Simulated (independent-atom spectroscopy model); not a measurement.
Simulated ion backscattering from a thin film (Rutherford cross sections with L'Ecuyer screening, mean atomic weights, no energy loss or resonances); ideal resolution, and atoms about as light as the ion give no peak. Conditions: 2.3 MeV ⁴He ions, scattering angle 150°.

Q: Which composition gives this spectrum?

```
energy (keV)  relative intensity
         885                 6.7
        2002                85.0
        2034               100.0
```

In this model the signal per atom, relative to the largest, is 0.0222 for the peak at 885, 0.850 for the peak at 2002, 1.00 for the peak at 2034.

A. Ag₂SbO₅
B. AgSbO₃
C. Ag₂Sb₃O₅
D. Ag₂SbO

A: B. Assignments: 885 O, 2002 Ag, 2034 Sb. Intensity over signal per atom gives O 6.7/0.0222 ≈ 300, Ag 85.0/0.850 ≈ 100, Sb 100.0/1.00 ≈ 100, in the ratio 3 : 1 : 1.
